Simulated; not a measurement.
# HgTe: one cell under several functionals

Aim: hold the geometry of HgTe and change the functional (LDA, PBEsol, r²SCAN), with LAPW and PAW, to see how pressure and electronic structure move. Some runs scale the volume too.

Program: an electronic-structure code. Level of theory: DFT, scalar-relativistic, functionals as named in each step. These are calculated values, not measurements.

**What is known from experiment.**

All values refer to zinc-blende HgTe, a semimetal with inverted band order.

Terahertz cyclotron resonance, measured in transmission at 40 K on epitaxial films between $\mathrm{Cd_{0.6}Hg_{0.4}Te}$ layers, gives masses of surface states, not of bulk band edges. For the bottom surface they are $0.043\,m_0$ in a partially relaxed 200 nm (013) film, $0.038\,m_0$ in a fully strained 80 nm (013) film and $0.030\,m_0$ in a fully strained 80 nm (001) film [1]. The top surface of the 200 nm film gives $0.031\,m_0$ [1]. Because the mass of a linearly dispersing state grows with the Fermi energy, differing carrier densities may explain part of this spread.

Magnetotransport and capacitance at 0.2 K on a 200 nm (013) film, strained to about 60% of full matching with CdTe, lead to an indirect bulk gap of about 3 meV, a rough estimate scaled from the gap of fully strained films [5]. This gap is a product of strain; unstrained cubic HgTe has none, since the $\Gamma_8$ states are degenerate at the zone centre.

Angle-resolved photoemission on a strained (001) film on CdTe places the conduction-band bottom about 50 meV below the Fermi level at room temperature, whereas at 40 K the band is not seen below that level [4]. The energy is therefore a band position relative to a temperature-dependent Fermi level, not a gap. The Hg $5d_{5/2}$ level has a total width of about 1 eV, which the source, supported by theory, takes as evidence of marked $p$–$d$ hybridization [4].

For the band edges at $\Gamma$, experimental values quoted from earlier work are $E(\Gamma_6)-E(\Gamma_8)=-0.29$ and $-0.30$ eV, and a spin-orbit splitting $E(\Gamma_8)-E(\Gamma_7)=0.91$ eV [2], [3]. This splitting is smaller than the value of roughly 1.1 eV that is common in band models. Warming raises $\Gamma_6$ relative to $\Gamma_8$, so the inversion weakens with temperature and a static calculation is best compared with low-temperature data.

Raman spectroscopy, also quoted from earlier work, puts the zone-centre transverse optical mode at $116\ \mathrm{cm^{-1}}$ [2], [3]. The quoted experimental elastic constants are $C_{11}=59.7$, $C_{12}=41.5$ and $C_{44}=22.6$ GPa [2], [3]; the first two lie above the commonly tabulated room-temperature values of roughly 54 and 37 GPa.

Thermopower measurements at 290 K on an n-type sintered polycrystal with $3.5\times10^{17}$ carriers per $\mathrm{cm^3}$ give $-136\ \mathrm{\mu V/K}$, against $-91\ \mathrm{\mu V/K}$ quoted for a p-type sample [2], [3]. Before annealing, the sintered disk had a density of $7.98\pm0.17\ \mathrm{g/cm^3}$, slightly below the fully dense value [2], [3]; it is not a precise test of the cell volume.

Sources

[1] "Cyclotron resonance induced photogalvanic effect in surface states of 200 nm thick strained HgTe films" (2019, arXiv:1902.02972)
[2] "Semi-metals as potential thermoelectric materials: case of HgTe" (2018, arXiv:1801.04324)
[3] "Semi-metals as potential thermoelectric materials" (2018, doi:10.1038/s41598-018-28043-3)
[4] "Topological band inversion in HgTe(001): surface and bulk signatures from photoemission" (2022, arXiv:2212.05425)
[5] "Topological surface states in thick partially relaxed HgTe film" (2018, arXiv:1811.03385)

The runs below aren't set against these values.

## (1) The system as given

Symmetry: F-43m, No. 216, cubic system. The conventional cell has a = 6.447 Å, b = 6.447 Å, c = 6.447 Å, α = 90.00°, β = 90.00°, γ = 90.00°. Hg (site symmetry -43m) has 4 Te at 2.79 Å as nearest neighbours. Around Te (site symmetry -43m) lie 4 Hg at 2.79 Å.

Coordinates:

```
Hg Te
1.0
     0.00000    3.22350    3.22350
     3.22350    0.00000    3.22350
     3.22350    3.22350    0.00000
Hg Te
1 1
Cartesian
  0.0000 0.0000 0.0000
  4.8353 4.8353 4.8353
```

Atoms are numbered in the order of the input: Hg1, Te2.

## (2) LDA, LAPW

input.yaml

```yaml
crystal:
  lattice:
    - [0.0, 3.2235, 3.2235]
    - [3.2235, 0.0, 3.2235]
    - [3.2235, 3.2235, 0.0]
  atoms:
    - { symbol: Hg, position: [0.0, 0.0, 0.0] }
    - { symbol: Te, position: [0.75, 0.75, 0.75] }
kpoints:
  mp_grid: { grid: [9, 9, 9] }
  band_path:
    path:
      - [0.0, 0.0, 0.0]
      - [-0.5, -0.5, 0.0]
      - [-0.375, -0.375, 0.25]
      - [-0.375, 0.0, 0.375]
      - [0.0, 0.0, 0.0]
      - [0.0, 0.0, 0.5]
      - [-0.5, -0.25, 0.25]
      - [-0.5, -0.5, 0.0]
    npoints: 5
scf:
  occupations: { method: fermi_dirac, width: 0.05 }
hamiltonian:
  xc: lda
  pseudopotentials: { kind: all_electron, lapw: { basis_error: 0.0005 } }
output:
  forces: true
  stress: true
  eigenvalues: true
```

The run is started by

```
$ dft run input.yaml --threads 1 --pin off --max-ram 2048MiB --backend cpu --events-out ev --progress --plain --runs-dir out
```

What it wrote (excerpt; [...] marks lines left out):

```text
LAPW: plane waves up to 8.578 Å⁻¹, error target 5.0e-4 eV per atom; small_component_spin mean_spin; Te in spheres of 1.379 Å, 24 of its electrons in bands, Dirac shells []; Hg in spheres of 1.412 Å, 44 of its electrons in bands, Dirac shells []
[...]
Pseudopotentials: kind: all_electron
Pseudopotential: Hg, LAPW, valence charge 44, Koelling and Harmon's equation, gaussian nucleus
Pseudopotential: Te, LAPW, valence charge 24, Koelling and Harmon's equation, gaussian nucleus
Functional definition: SPW92
[...]
Crystal: 2 atoms, lattice volume = 66.990 Å³
Basis set: ecut = 280.3300439739318 eV, 725 PW (Γ), exchange–correlation at level 2
Bands: 41, of which v1, the nominal top of the filled ones, is band 34 counted from 1 (33 counted from 0)
Symmetry: 24 space group operations
Space group: F-43m (ITA 216), of the structure as read, at distance tolerance 4.1e-5 Å
k-points: 35 of 729 (time reversal used)
[...]
SCF iter   1: F=—  HF=-718271.277076 eV  |F-HF|=—  |Δ(HF+E_count)|=         —  Δρ=1.80e-2  dr2=3.65e-1  ethr=5.36e-4  ⟨swp⟩=2.7  Hψ=8940  notcnv=0
[...]
the basis was enlarged: its passes take 141.3 KiB over the memory plan, 1 of 1 planned eigensolver slots
[...]
SCF iter   7: F=-718271.048854 eV  HF=-718271.048854 eV  |F-HF|=9.31e-10  |Δ(HF+E_count)|=   1.43e-7  Δρ=3.44e-6  dr2=3.87e-9  ethr=2.14e-10  ⟨swp⟩=2.3  Hψ=4177  notcnv=0
[...]
NSCF: frozen V_eff on 36 k-points
SCF converged after 7 iterations
Free energy (F): -718271.048854 eV
[...]
E sigma→0 (E₀):  -718271.048624 eV
Entropy (-TS):   -0.000460 eV (-0.230 meV/atom)
Fermi energy:    10.714342 eV
[...]
--- Forces (eV/Å), atoms counted from 1 ---
  atom   1  Hg     0.00000000    -0.00000000     0.00000000
  atom   2  Te    -0.00000000     0.00000000     0.00000000
[...]
--- Stress (GPa, compression-positive) ---
       -0.249187       0.000000       0.000000
        0.000000      -0.249187       0.000000
        0.000000       0.000000      -0.249187
  P = ⅓ Tr σ = -0.2492 GPa (-2.492 kbar)
--- Band table (eV; the first three rows and the last of 35) ---
[...]
```

Run time: 48 s. Hardware: 1 thread of Arm Neoverse V2, shared host; peak memory 0.37 GiB.

In short: pressure -0.25 GPa; no gap.

## (3) LDA, PAW

Edit input.yaml of step 2 so:

```diff
@@ -25,3 +25,3 @@
   xc: lda
-  pseudopotentials: { kind: all_electron, lapw: { basis_error: 0.0005 } }
+  pseudopotentials: { kind: paw }
 output:
@@ -30 +30,2 @@
   eigenvalues: true
+  efg: { contact_densities: true }
```

The run is started by

```
$ dft run input.yaml --threads 1 --pin off --max-ram 2048MiB --backend cpu --events-out ev --progress --plain --runs-dir out
```

What it wrote (excerpt; [...] marks lines left out):

```text
Te, Hg: output.efg is read without spin–orbit coupling, which moves field gradients at and beside such atoms by some per cent and up to a factor of two; PAW files take it under magnetization.noncollinear and magnetization.spin_orbit
[...]
Pseudopotentials: kind: paw
Pseudopotential: Hg, paw, valence charge 20, recommended cutoff 420 eV (normal)
Pseudopotential: Te, paw, valence charge 16, recommended cutoff 420 eV (normal)
[... 1 set-up line as earlier in the session ...]
[...]
Crystal: 2 atoms, lattice volume = 66.990 Å³
Basis set: ecut = 420 eV, 1363 PW (Γ)
Bands: 22, of which v1, the nominal top of the filled ones, is band 18 counted from 1 (17 counted from 0)
[... 2 set-up lines as earlier in the session ...]
k-points: 35 of 729 (time reversal used)
[...]
Free energy (F): -20349.887398 eV
[...]
E sigma→0 (E₀):  -20349.887168 eV
Entropy (-TS):   -0.000460 eV (-0.230 meV/atom)
Fermi energy:    8.589874 eV
[...]
--- Forces (eV/Å), atoms counted from 1 ---
  atom   1  Hg    -0.00000000     0.00000000     0.00000000
  atom   2  Te     0.00000000    -0.00000000     0.00000000
[...]
--- Stress (GPa, compression-positive) ---
       -0.261503       0.000000      -0.000000
        0.000000      -0.261503       0.000000
       -0.000000       0.000000      -0.261503
  P = ⅓ Tr σ = -0.2615 GPa (-2.615 kbar)
--- PAW observables at the nuclei: V_zz in 10²¹ V/m², potentials from the cell's mean, atoms counted from 1 ---
  atom   1  Hg V_zz =    -0.000000   η = 0.0000   by run symmetry: forbidden
            electrostatic potential = -16788.769885 V   contact ρ = 14075395.071649 e/Å³
  atom   2  Te V_zz =    +0.000000   η = 0.0000   by run symmetry: forbidden
            electrostatic potential = -8647.564827 V   contact ρ = 1462959.725615 e/Å³
--- Band table (eV; the first three rows and the last of 35) ---
[... band rows left out ...]
[...]
```

Run time: 10 s. Hardware: 1 thread of Arm Neoverse V2, shared host; peak memory 0.41 GiB.

In short: pressure -0.26 GPa; no gap.

## (4) LDA, LAPW, volume × 1.04

input.yaml

```yaml
crystal:
  lattice:
    - [0.0, 3.2659193382, 3.2659193382]
    - [3.2659193382, 0.0, 3.2659193382]
    - [3.2659193382, 3.2659193382, 0.0]
  atoms:
    - { symbol: Hg, position: [0.0, 0.0, 0.0] }
    - { symbol: Te, position: [0.75, 0.75, 0.75] }
kpoints:
  mp_grid: { grid: [9, 9, 9] }
scf:
  occupations: { method: fermi_dirac, width: 0.05 }
hamiltonian:
  xc: lda
  pseudopotentials: { kind: all_electron, lapw: { basis_error: 0.0005 } }
output:
  forces: true
  stress: true
  eigenvalues: true
```

The run is started by

```
$ dft run input.yaml --threads 1 --pin off --max-ram 2048MiB --backend cpu --events-out ev --progress --plain --runs-dir out
```

What it wrote (excerpt; [...] marks lines left out):

```text
LAPW: plane waves up to 8.442 Å⁻¹, error target 5.0e-4 eV per atom; small_component_spin mean_spin; Te in spheres of 1.396 Å, 24 of its electrons in bands, Dirac shells []; Hg in spheres of 1.432 Å, 44 of its electrons in bands, Dirac shells []
[...]
[... 4 set-up lines as earlier in the session ...]
[...]
Crystal: 2 atoms, lattice volume = 69.670 Å³
Basis set: ecut = 271.523460857412 eV, 725 PW (Γ), exchange–correlation at level 2
Bands: 41, of which v1, the nominal top of the filled ones, is band 34 counted from 1 (33 counted from 0)
[... 2 set-up lines as earlier in the session ...]
[...]
SCF iter   1: F=—  HF=-718271.252315 eV  |F-HF|=—  |Δ(HF+E_count)|=         —  Δρ=1.73e-2  dr2=3.61e-1  ethr=5.29e-4  ⟨swp⟩=2.7  Hψ=8934  notcnv=0
[...]
the basis was enlarged: its passes take 141.3 KiB over the memory plan, 1 of 1 planned eigensolver slots
[...]
SCF iter   7: F=-718271.030446 eV  HF=-718271.030446 eV  |F-HF|=1.40e-9  |Δ(HF+E_count)|=   1.39e-7  Δρ=3.23e-6  dr2=3.51e-9  ethr=2.10e-10  ⟨swp⟩=2.4  Hψ=4180  notcnv=0
[...]
SCF converged after 7 iterations
Free energy (F): -718271.030446 eV
[...]
E sigma→0 (E₀):  -718271.030203 eV
Entropy (-TS):   -0.000486 eV (-0.243 meV/atom)
Fermi energy:    10.010954 eV
[...]
--- Forces (eV/Å), atoms counted from 1 ---
  atom   1  Hg     0.00000000    -0.00000000     0.00000000
  atom   2  Te    -0.00000000     0.00000000     0.00000000
[...]
--- Stress (GPa, compression-positive) ---
       -1.884481       0.000000      -0.000000
        0.000000      -1.884481       0.000000
       -0.000000       0.000000      -1.884481
  P = ⅓ Tr σ = -1.8845 GPa (-18.845 kbar)
--- Band table (eV; the first three rows and the last of 35) ---
[...]
```

Wall time 38 s (1 thread of Arm Neoverse V2, shared host); peak memory 0.36 GiB.

This run gives: pressure -1.88 GPa; no gap.

## (5) LDA, PAW, volume × 1.04

Edit input.yaml of step 4 so:

```diff
@@ -14,3 +14,3 @@
   xc: lda
-  pseudopotentials: { kind: all_electron, lapw: { basis_error: 0.0005 } }
+  pseudopotentials: { kind: paw }
 output:
@@ -19 +19,6 @@
   eigenvalues: true
+  efg: { contact_densities: true }
+  write_density: true
+  write_potential: true
+  elf: true
+  volumetric_format: npy
```

The run is started by

```
$ dft run input.yaml --threads 1 --pin off --max-ram 2048MiB --backend cpu --events-out ev --progress --plain --runs-dir out
```

What it wrote (excerpt; [...] marks lines left out):

```text
Te, Hg: output.efg is read without spin–orbit coupling, which moves field gradients at and beside such atoms by some per cent and up to a factor of two; PAW files take it under magnetization.noncollinear and magnetization.spin_orbit
[...]
[... 4 set-up lines as earlier in the session ...]
[...]
Crystal: 2 atoms, lattice volume = 69.670 Å³
Basis set: ecut = 420 eV, 1363 PW (Γ)
Bands: 22, of which v1, the nominal top of the filled ones, is band 18 counted from 1 (17 counted from 0)
[... 2 set-up lines as earlier in the session ...]
k-points: 35 of 729 (time reversal used)
[...]
Free energy (F): -20349.868805 eV
[...]
E sigma→0 (E₀):  -20349.868562 eV
Entropy (-TS):   -0.000486 eV (-0.243 meV/atom)
Fermi energy:    7.968158 eV
[...]
--- Forces (eV/Å), atoms counted from 1 ---
  atom   1  Hg    -0.00000000     0.00000000     0.00000000
  atom   2  Te     0.00000000    -0.00000000     0.00000000
[...]
--- Stress (GPa, compression-positive) ---
       -1.893953       0.000000      -0.000000
       -0.000000      -1.893953       0.000000
       -0.000000       0.000000      -1.893953
  P = ⅓ Tr σ = -1.8940 GPa (-18.940 kbar)
--- PAW observables at the nuclei: V_zz in 10²¹ V/m², potentials from the cell's mean, atoms counted from 1 ---
  atom   1  Hg V_zz =    -0.000000   η = 0.0000   by run symmetry: forbidden
            electrostatic potential = -16788.202515 V   contact ρ = 14075391.910928 e/Å³
  atom   2  Te V_zz =    -0.000000   η = 0.0000   by run symmetry: forbidden
            electrostatic potential = -8646.949144 V   contact ρ = 1462962.557938 e/Å³
--- Band table (eV; the first three rows and the last of 35) ---
[... band rows left out ...]
[...]
```

Wall time 8.9 s (1 thread of Arm Neoverse V2, shared host); peak memory 0.41 GiB.

Read from it: pressure -1.89 GPa; no gap.

## (6) PBEsol, LAPW

input.yaml

```yaml
crystal:
  lattice:
    - [0.0, 3.2235, 3.2235]
    - [3.2235, 0.0, 3.2235]
    - [3.2235, 3.2235, 0.0]
  atoms:
    - { symbol: Hg, position: [0.0, 0.0, 0.0] }
    - { symbol: Te, position: [0.75, 0.75, 0.75] }
kpoints:
  mp_grid: { grid: [9, 9, 9] }
  band_path:
    path:
      - [0.0, 0.0, 0.0]
      - [-0.5, -0.5, 0.0]
      - [-0.375, -0.375, 0.25]
      - [-0.375, 0.0, 0.375]
      - [0.0, 0.0, 0.0]
      - [0.0, 0.0, 0.5]
      - [-0.5, -0.25, 0.25]
      - [-0.5, -0.5, 0.0]
    npoints: 5
scf:
  occupations: { method: fermi_dirac, width: 0.05 }
hamiltonian:
  xc: pbesol
  pseudopotentials: { kind: all_electron, lapw: { basis_error: 0.0005 } }
output:
  forces: true
  stress: true
  eigenvalues: true
```

The run is started by

```
$ dft run input.yaml --threads 1 --pin off --max-ram 2048MiB --backend cpu --events-out ev --progress --plain --runs-dir out
```

What it wrote (excerpt; [...] marks lines left out):

```text
LAPW: plane waves up to 8.576 Å⁻¹, error target 5.0e-4 eV per atom; small_component_spin mean_spin; Te in spheres of 1.379 Å, 24 of its electrons in bands, Dirac shells []; Hg in spheres of 1.413 Å, 44 of its electrons in bands, Dirac shells []
[...]
[... 3 set-up lines as earlier in the session ...]
Functional definition: PBEsol
[...]
Crystal: 2 atoms, lattice volume = 66.990 Å³
Basis set: ecut = 280.19697153929303 eV, 725 PW (Γ), exchange–correlation at level 2
Bands: 41, of which v1, the nominal top of the filled ones, is band 34 counted from 1 (33 counted from 0)
[... 2 set-up lines as earlier in the session ...]
[...]
the basis was enlarged: its passes take 193.5 KiB over the memory plan, 1 of 1 planned eigensolver slots
[...]
SCF iter   7: F=-718490.657746 eV  HF=-718490.657746 eV  |F-HF|=2.65e-8  |Δ(HF+E_count)|=   1.59e-7  Δρ=4.89e-6  dr2=1.22e-8  ethr=3.51e-10  ⟨swp⟩=3.0  Hψ=4310  notcnv=0
[...]
NSCF: frozen V_eff on 36 k-points
SCF converged after 7 iterations
Free energy (F): -718490.657746 eV
[...]
E sigma→0 (E₀):  -718490.657516 eV
Entropy (-TS):   -0.000458 eV (-0.229 meV/atom)
Fermi energy:    10.897640 eV
[...]
--- Forces (eV/Å), atoms counted from 1 ---
  atom   1  Hg     0.00000000    -0.00000000    -0.00000000
  atom   2  Te    -0.00000000     0.00000000     0.00000000
[...]
--- Stress (GPa, compression-positive) ---
        1.327303       0.000000      -0.000000
        0.000000       1.327303       0.000000
       -0.000000       0.000000       1.327303
  P = ⅓ Tr σ = 1.3273 GPa (13.273 kbar)
--- Band table (eV; the first three rows and the last of 35) ---
[...]
```

Run time: 48 s. Hardware: 1 thread of Arm Neoverse V2, shared host; peak memory 0.38 GiB.

Read from it: pressure 1.33 GPa; no gap.

## (7) PBEsol, PAW

Edit input.yaml of step 6 so:

```diff
@@ -25,3 +25,3 @@
   xc: pbesol
-  pseudopotentials: { kind: all_electron, lapw: { basis_error: 0.0005 } }
+  pseudopotentials: { kind: paw }
 output:
@@ -30 +30,2 @@
   eigenvalues: true
+  efg: { contact_densities: true }
```

The run is started by

```
$ dft run input.yaml --threads 1 --pin off --max-ram 2048MiB --backend cpu --events-out ev --progress --plain --runs-dir out
```

What it wrote (excerpt; [...] marks lines left out):

```text
Te, Hg: output.efg is read without spin–orbit coupling, which moves field gradients at and beside such atoms by some per cent and up to a factor of two; PAW files take it under magnetization.noncollinear and magnetization.spin_orbit
[...]
[... 4 set-up lines as earlier in the session ...]
[...]
Crystal: 2 atoms, lattice volume = 66.990 Å³
Basis set: ecut = 420 eV, 1363 PW (Γ), exchange–correlation on 64×64×64 points (8 copies of the dense FFT grid, shifted against one another)
Bands: 22, of which v1, the nominal top of the filled ones, is band 18 counted from 1 (17 counted from 0)
[... 2 set-up lines as earlier in the session ...]
[...]
Free energy (F): -20569.806599 eV
[...]
E sigma→0 (E₀):  -20569.806369 eV
Entropy (-TS):   -0.000458 eV (-0.229 meV/atom)
Fermi energy:    8.776231 eV
[...]
--- Forces (eV/Å), atoms counted from 1 ---
  atom   1  Hg    -0.00000000     0.00000000    -0.00000000
  atom   2  Te     0.00000000    -0.00000000     0.00000000
[...]
--- Stress (GPa, compression-positive) ---
        1.318928       0.000000      -0.000000
       -0.000000       1.318928       0.000000
        0.000000       0.000000       1.318928
  P = ⅓ Tr σ = 1.3189 GPa (13.189 kbar)
--- PAW observables at the nuclei: V_zz in 10²¹ V/m², potentials from the cell's mean, atoms counted from 1 ---
  atom   1  Hg V_zz =    -0.000000   η = 0.0000   by run symmetry: forbidden
            electrostatic potential = -16788.684614 V   contact ρ = 14111578.355420 e/Å³
  atom   2  Te V_zz =    +0.000000   η = 0.0000   by run symmetry: forbidden
            electrostatic potential = -8647.620637 V   contact ρ = 1466653.200402 e/Å³
--- Band table (eV; the first three rows and the last of 35) ---
[... band rows left out ...]
[...]
```

Run time: 10 s. Hardware: 1 thread of Arm Neoverse V2, shared host; peak memory 0.43 GiB.

Result: pressure 1.32 GPa; no gap.

## (8) PBEsol, LAPW, volume × 0.96

input.yaml

```yaml
crystal:
  lattice:
    - [0.0, 3.1799338486, 3.1799338486]
    - [3.1799338486, 0.0, 3.1799338486]
    - [3.1799338486, 3.1799338486, 0.0]
  atoms:
    - { symbol: Hg, position: [0.0, 0.0, 0.0] }
    - { symbol: Te, position: [0.75, 0.75, 0.75] }
kpoints:
  mp_grid: { grid: [9, 9, 9] }
scf:
  occupations: { method: fermi_dirac, width: 0.05 }
hamiltonian:
  xc: pbesol
  pseudopotentials: { kind: all_electron, lapw: { basis_error: 0.0005 } }
output:
  forces: true
  stress: true
  eigenvalues: true
```

The run is started by

```
$ dft run input.yaml --threads 1 --pin off --max-ram 2048MiB --backend cpu --events-out ev --progress --plain --runs-dir out
```

What it wrote (excerpt; [...] marks lines left out):

```text
LAPW: plane waves up to 8.718 Å⁻¹, error target 5.0e-4 eV per atom; small_component_spin mean_spin; Te in spheres of 1.361 Å, 24 of its electrons in bands, Dirac shells []; Hg in spheres of 1.393 Å, 44 of its electrons in bands, Dirac shells []
[...]
[... 4 set-up lines as earlier in the session ...]
[...]
Crystal: 2 atoms, lattice volume = 64.311 Å³
Basis set: ecut = 289.58840075322956 eV, 725 PW (Γ), exchange–correlation at level 2
Bands: 41, of which v1, the nominal top of the filled ones, is band 34 counted from 1 (33 counted from 0)
[... 1 set-up line as earlier in the session ...]
Space group: F-43m (ITA 216), of the structure as read, at distance tolerance 4.0e-5 Å
[...]
SCF iter   1: F=—  HF=-718490.854999 eV  |F-HF|=—  |Δ(HF+E_count)|=         —  Δρ=1.94e-2  dr2=4.03e-1  ethr=5.91e-4  ⟨swp⟩=2.4  Hψ=8962  notcnv=0
[...]
the basis was enlarged: its passes take 193.7 KiB over the memory plan, 1 of 1 planned eigensolver slots
[...]
SCF iter   7: F=-718490.617845 eV  HF=-718490.617844 eV  |F-HF|=2.76e-8  |Δ(HF+E_count)|=   1.31e-7  Δρ=5.20e-6  dr2=1.35e-8  ethr=3.66e-10  ⟨swp⟩=3.0  Hψ=4300  notcnv=0
[...]
SCF converged after 7 iterations
Free energy (F): -718490.617845 eV
[...]
E sigma→0 (E₀):  -718490.617629 eV
Entropy (-TS):   -0.000432 eV (-0.216 meV/atom)
Fermi energy:    11.664065 eV
[...]
--- Forces (eV/Å), atoms counted from 1 ---
  atom   1  Hg     0.00000000    -0.00000000     0.00000000
  atom   2  Te    -0.00000000     0.00000000    -0.00000000
[...]
--- Stress (GPa, compression-positive) ---
        3.534849       0.000000      -0.000000
        0.000000       3.534849       0.000000
       -0.000000       0.000000       3.534849
  P = ⅓ Tr σ = 3.5348 GPa (35.348 kbar)
--- Band table (eV; the first three rows and the last of 35) ---
[...]
```

Wall time 40 s (1 thread of Arm Neoverse V2, shared host); peak memory 0.38 GiB.

Read from it: pressure 3.53 GPa; no gap.

[end of part 1 of 2]
